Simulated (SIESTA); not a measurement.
## InAs: equation of state with BLYP

InAs:

```
In As
1.0
     0.00000    3.01800    3.01800
     3.01800    0.00000    3.01800
     3.01800    3.01800    0.00000
In As
1 1
Direct
  0.00000 0.00000 0.00000
  0.75000 0.75000 0.75000
```

```yaml
Program: SIESTA 5.4.2
Task: equation of state
Functional: BLYP
Potentials_or_basis: PseudoDojo 0.4 standard (PBE files)
Basis: DZP (energy shift 0.002 Ry; radii capped at 9.5 bohr)
Grid_cutoff: 500 Ry
Energy_shift: 0.002 Ry
k_mesh: 8 × 8 × 8
Occupations: fermi-dirac, width 0.05 eV
Spin: no spin polarisation
```

| Quantity | Value |
| --- | --- |
| Equilibrium volume | 31.76 Å³/atom (rough: see the caveat) |
| Bulk modulus | 38 GPa (rough) |

Energy against volume, from the lowest point:
```csv
volume (Å³/atom),energy (meV/atom)
25.840,169.24
26.389,126.87
26.939,91.13
27.489,61.18
28.039,36.17
28.588,15.94
29.138,0.00
```

All runs of the series together: 3.6 min on 1 thread of Arm Neoverse V2, on a shared host.

Caveat: the minimum lies near or beyond the end of the volumes run; semicore shells carry a single zeta, which can move pressures by several GPa and volumes by a few percent; the potentials were made for another functional, which shifts forces and pressure; the basis of atomic orbitals isn't converged, which shifts pressures, moduli and gaps.
